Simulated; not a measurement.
## Zn3Cu (Cmmm), generalised stacking fault

Method: DFT PBEsol, scalar-relativistic, plane waves, PAW. Cutoff 420 eV, Γ-centred 17×17×4 k-points, Gaussian smearing of 0.15 eV. No spin polarisation. Energies are free energies at this smearing, counted from the undisturbed cell; pressure is positive in compression.

Zero of the scan (relaxed at this level; it needn't be the usual structure):

```
CELL_PARAMETERS angstrom
-1.88391 1.88493 0.00000
-1.88391 -1.88493 0.00000
0.00000 0.00000 14.70062
ATOMIC_POSITIONS crystal
Zn 0.50000 0.50000 0.19663
Zn 0.50000 0.50000 0.69663
Zn 0.00000 0.00000 0.06555
Zn 0.00000 0.00000 0.56555
Zn 0.50000 0.50000 0.93447
Zn 0.50000 0.50000 0.43447
Cu 0.00000 0.00000 0.31555
Cu 0.00000 0.00000 0.81555
```

The cut lies on the cell's a–b face, a (0 0 1) plane (indices in the standard cell, whose axes needn't be the Cartesian ones shown) of area 7.10 Å², between layers 1.93 Å apart. Vector c is tilted by f times 1·a + 1·b (length 3.768 Å) with the atoms' Cartesian places fixed: one unrelaxed fault a cell. The cell is metallic on the mesh throughout.

```
     f  γ (mJ/m²)
0.0000          0
0.1667        457
0.3333       2125
0.5000       3480
```

Problem. Predict the shear traction, the slope of γ along the slip (GPa) at each point.

Solution.
| f | shear traction, the slope of γ along the slip (GPa) |
| --- | --- |
| 0.0000 | 0.0 |
| 0.1667 | 16.2 |
| 0.3333 | 33.3 |
| 0.5000 | 0.1 |

Cost: 4 runs of about 12 core-minutes in all, on Intel Xeon (Skylake/Cascade Lake) (shared hosts).